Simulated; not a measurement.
The following input was run with an electronic-structure code.

```yaml
crystal:
  lattice:
    - [3.86549234, 0.0, 0.0]
    - [0.0, 3.86549234, 0.0]
    - [0.0, 0.0, 5.45560781]
  atoms:
    - { symbol: Al, position: [0.5, 0.5, 0.5] }
    - { symbol: Ga, position: [0.0, 0.0, 0.0] }
    - { symbol: P, position: [0.0, 0.5, 0.2503912] }
    - { symbol: P, position: [0.5, 0.0, 0.7496088] }
basis:
  ecutwfc: 420
kpoints:
  mp_grid: { grid: [8, 8, 6] }
hamiltonian:
  xc: pbe
scf:
  occupations: { method: gaussian, width: 0.02 }
output:
  forces: true
  stress: true
  eigenvalues: true
relax:
  adjacent_minimum: "off"
  f_tol: 0.01
  max_steps: 40
```

Run as
```bash
dft run input.yaml --threads 1 --pin off --max-ram 2560MiB --backend cpu --events-out ev --progress --plain --runs-dir out
```

Theory: DFT PBE, scalar-relativistic, plane waves, PAW.

Abridged output (iterations and final results):

```
SCF iter   1: F=—  HF=-5833.980691 eV  |F-HF|=—  |Δ(HF+E_count)|=         —  Δρ=1.42e-3  dr2=2.80e-3  ethr=1.77e-3  ⟨swp⟩=7.5  Hψ=6563  notcnv=0
SCF iter   2: F=—  HF=-5833.978101 eV  |F-HF|=—  |Δ(HF+E_count)|=   2.59e-3  Δρ=8.00e-4  dr2=3.96e-4  ethr=1.08e-5  ⟨swp⟩=2.9  Hψ=2669  notcnv=0
SCF iter   3: F=—  HF=-5833.977981 eV  |F-HF|=—  |Δ(HF+E_count)|=   1.21e-4  Δρ=2.54e-4  dr2=4.21e-5  ethr=1.52e-6  ⟨swp⟩=2.0  Hψ=1809  notcnv=0
SCF iter   4: F=—  HF=-5833.978017 eV  |F-HF|=—  |Δ(HF+E_count)|=   3.64e-5  Δρ=1.05e-4  dr2=8.27e-6  ethr=1.62e-7  ⟨swp⟩=2.1  Hψ=1733  notcnv=0
SCF iter   5: F=-5833.978024 eV  HF=-5833.978024 eV  |F-HF|=5.14e-7  |Δ(HF+E_count)|=   7.43e-6  Δρ=2.86e-5  dr2=1.06e-6  ethr=3.18e-8  ⟨swp⟩=3.0  Hψ=1963  notcnv=0
SCF iter   6: F=-5833.978025 eV  HF=-5833.978025 eV  |F-HF|=8.11e-8  |Δ(HF+E_count)|=   9.40e-8  Δρ=1.34e-5  dr2=1.01e-7  ethr=4.08e-9  ⟨swp⟩=4.1  Hψ=5082  notcnv=0
SCF 1 converged in 6 iterations: F = -5833.978025 eV  dr2 = 1.01e-7
relax step   1: F+E_penalty+E_count = -5833.97802463 eV  Δ(F+E_penalty+E_count) = +0.000e0 eV  max|allowed force component| = 5.153e-2 eV/Å  Δτ_max = 0.0000 Å  (6 SCF iters, dr2 threshold 2.50e-6 eV, accepted)
Initial density: handed on by an earlier stage of this run
Initial wavefunctions: those handed on with the density
SCF iter   1: F=—  HF=-5833.978265 eV  |F-HF|=—  |Δ(HF+E_count)|=         —  Δρ=1.83e-4  dr2=4.17e-5  ethr=1.50e-7  ⟨swp⟩=2.0  Hψ=4102  notcnv=0
SCF iter   2: F=—  HF=-5833.978207 eV  |F-HF|=—  |Δ(HF+E_count)|=   5.86e-5  Δρ=8.12e-5  dr2=1.24e-5  ethr=1.50e-7  ⟨swp⟩=2.0  Hψ=1347  notcnv=0
SCF iter   3: F=—  HF=-5833.978204 eV  |F-HF|=—  |Δ(HF+E_count)|=   2.67e-6  Δρ=5.08e-5  dr2=1.23e-6  ethr=4.76e-8  ⟨swp⟩=2.0  Hψ=1332  notcnv=0
SCF iter   4: F=-5833.978204 eV  HF=-5833.978204 eV  |F-HF|=1.23e-7  |Δ(HF+E_count)|=   1.74e-7  Δρ=1.42e-5  dr2=1.14e-7  ethr=6.38e-10  ⟨swp⟩=4.7  Hψ=5544  notcnv=0
SCF 2 converged in 4 iterations: F = -5833.978204 eV  dr2 = 1.14e-7
relax step   2: F+E_penalty+E_count = -5833.97820424 eV  Δ(F+E_penalty+E_count) = -1.796e-4 eV  max|allowed force component| = 6.313e-3 eV/Å  Δτ_max = 0.0031 Å  (4 SCF iters, dr2 threshold 1.66e-7 eV, accepted)
SCF iter   1: F=—  HF=-5833.978257 eV  |F-HF|=—  |Δ(HF+E_count)|=         —  Δρ=1.41e-5  dr2=1.11e-7  ethr=4.29e-10  ⟨swp⟩=1.0  Hψ=3491  notcnv=0
SCF iter   2: F=-5833.978204 eV  HF=-5833.978204 eV  |F-HF|=2.42e-8  |Δ(HF+E_count)|=   5.30e-5  Δρ=6.42e-6  dr2=2.90e-8  ethr=3.85e-10  ⟨swp⟩=3.2  Hψ=4264  notcnv=0
SCF 3 converged in 2 iterations: F = -5833.978204 eV  dr2 = 2.90e-8
relax step   3: F+E_penalty+E_count = -5833.97820431 eV  Δ(F+E_penalty+E_count) = -6.922e-8 eV  max|allowed force component| = 6.365e-3 eV/Å  Δτ_max = 0.0000 Å  (2 SCF iters, accepted)
SCF converged after 2 iterations
Free energy (F): -5833.978204 eV
Harris-Foulkes:  -5833.978204 eV  (|F-HF|=2.42e-8)
Internal energy: -5833.978204 eV  (E = F + TS)
E sigma→0 (E₀):  -5833.978204 eV
Fermi energy:    6.821060 eV
--- Per-component energies (eV) ---
  E_band       = -62.587255
  E_kinetic    = 279.983272
  E_local      = -2583.843238  (includes V_loc(G=0)·N_el)
  E_nonlocal   = 503.668505
  E_hartree    = 1188.650071
  E_xc         = -232.205515
  E_vxc        = -208.939584  (∫ρ·V_xc dr)
  E_paw        = -3595.534459  (= ΣΔE_a)
  E_vpaw       = -430.763546  (= ΣTr[D̂ρ^β])
  E_aug_tail   = -0.000106  (compensation charges beyond the density's cutoff)
  E_ewald      = -1394.696733
  E_smearing   =  0.000000  (= −TS)
--- Forces (eV/Å), atoms counted from 1 ---
  atom   1  Al     0.00000000     0.00000000     0.00000000
  atom   2  Ga     0.00000000     0.00000000     0.00000000
  atom   3  P      0.00000000     0.00000000     0.00636550
  atom   4  P      0.00000000     0.00000000    -0.00636550
--- Stress (GPa, compression-positive) ---
        2.051012       0.000000       0.000000
        0.000000       2.051012       0.000000
        0.000000       0.000000       2.094829
  P = ⅓ Tr σ = 2.0656 GPa (20.656 kbar)
--- Band table (eV; the first three rows and the last of 60) ---
  k-point 0: bands = ["-8.3601", "-8.2732", "-8.2732", "-8.2258", "-8.1961", "-5.9637", "-3.3153", "0.0134", "3.6250", "3.6250", "5.9599", "6.0068", "6.0068", "7.7011", "7.8652", "8.8416", "10.2321"]
  k-point 1: bands = ["-8.3613", "-8.2733", "-8.2733", "-8.2254", "-8.1961", "-5.8553", "-3.6476", "0.4631", "3.7293", "3.7293", "5.2975", "5.7357", "5.7357", "7.6670", "8.3318", "9.3793", "9.9290"]
  k-point 2: bands = ["-8.3638", "-8.2736", "-8.2736", "-8.2245", "-8.1961", "-5.5425", "-4.3059", "1.4611", "4.0325", "4.0325", "4.1001", "5.1551", "5.1551", "7.9471", "9.0298", "9.2358", "10.2608"]
  k-point 59: bands = ["-8.3338", "-8.3338", "-8.2405", "-8.2263", "-8.2003", "-3.2525", "-3.2525", "-0.2527", "0.8453", "2.5539", "2.7707", "2.9186", "2.9186", "10.5061", "10.5061", "11.1075", "11.7152"]
--- Relaxed structure (3 steps of the walk, 3 accepted, 0 SCFs on fresh bases) ---
  F+E_penalty+E_count = -5833.97820431 eV   max|allowed force component| = 6.365e-3 eV/Å
  atoms:
    - { symbol: Al, position: [0.5, 0.5, 0.5] }
    - { symbol: Ga, position: [0.0, 0.0, 0.0] }
    - { symbol: P, position: [0.0, 0.5, 0.25096089] }
    - { symbol: P, position: [0.5, 0.0, 0.74903910] }
```

The relaxation met its thresholds.

Time: 24 s on 1 thread of Arm Neoverse V2, with other jobs on the host, peak memory 0.4 GiB.